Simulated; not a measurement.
Lattice vibrations of PIr₂ at Γ at 10 GPa

Method: DFT PBEsol, scalar-relativistic, plane waves, PAW. Plane waves to 420 eV; Γ-centred k mesh 14×14×14; Fermi-Dirac smearing of 0.15 eV. No spin polarisation. Phonons by linear response, acoustic sum rule imposed.

The cell, relaxed at 10 GPa:
```
P Ir
1.0
     0.00000    2.73887    2.73887
     2.73887    0.00000    2.73887
     2.73887    2.73887    0.00000
P Ir
1 2
Direct
  0.00000 0.00000 0.00000
  0.25000 0.25000 0.25000
  0.75000 0.75000 0.75000
```

In a metal, frequencies and elastic constants depend on the k mesh and the smearing, soft modes and shear constants most. Spin–orbit coupling is left out, which can shift energies with elements as heavy as these. Other phases may be more stable at this pressure.

(1) Is this structure stable against zone-centre distortions?

(2) List the optical modes at Γ (i marks imaginary ones).

Results:

(1) Yes, at Γ: no optical mode is imaginary. Strains and other wave vectors aren't tested by this run.

(2)
| frequency (meV) | degeneracy |
| --- | --- |
| 24.4 | 3 |
| 44.1 | 3 |

Cost: 1 run of about 1.2 core-minutes, on Arm Neoverse V1 (shared hosts).